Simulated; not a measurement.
TaMoW, 3 atoms in the cell. Symmetry: Fmm2, No. 42, orthorhombic system. The conventional cell has a = 3.204 Å, b = 4.572 Å, c = 13.494 Å, α = 90.00°, β = 90.00°, γ = 90.00°. W (site symmetry mm2) is surrounded by 2 Mo at 2.70 Å and 4 W at 2.79 Å and 2 Ta at 2.80 Å. Around Ta (site symmetry mm2) lie 2 Mo at 2.78 Å and 4 Ta at 2.79 Å and 2 W at 2.80 Å. Mo (site symmetry mm2) has 2 W at 2.70 Å and 2 Ta at 2.78 Å and 4 Mo at 2.79 Å as nearest neighbours. The cell comes from a database or a generator and needn't be the stable form of this composition.

| Quantity | Value |
| --- | --- |
| Program | unnamed code |
| Task | phonons |
| Functional | PBEsol |
| Potentials or basis | built-in PAW |
| Cutoff | 420 eV (not typed: the program's choice for these potentials) |
| k mesh | 10 × 10 × 10 |
| Occupations | fermi-dirac, width 0.05 eV |
| Spin | no spin polarisation |

Potentials or basis: built-in PAW.

The run is started by

```bash
$ dft run input.yaml --threads 2 --pin off --max-ram 5632MiB --backend cpu --events-out ev --progress --plain --runs-dir out
```

Hardware: 2 threads of AMD EPYC 7R43 64-Core Processor (Zen 3), with other jobs on the host.

Question: How long does it take, and how much memory?

Answer: It took 13 min on 2 threads of AMD EPYC 7R43 64-Core Processor (Zen 3), on a shared host, peak memory 1.9 GiB. Counts: scf iterations 8, plane waves 965, k points 504, bands 25.
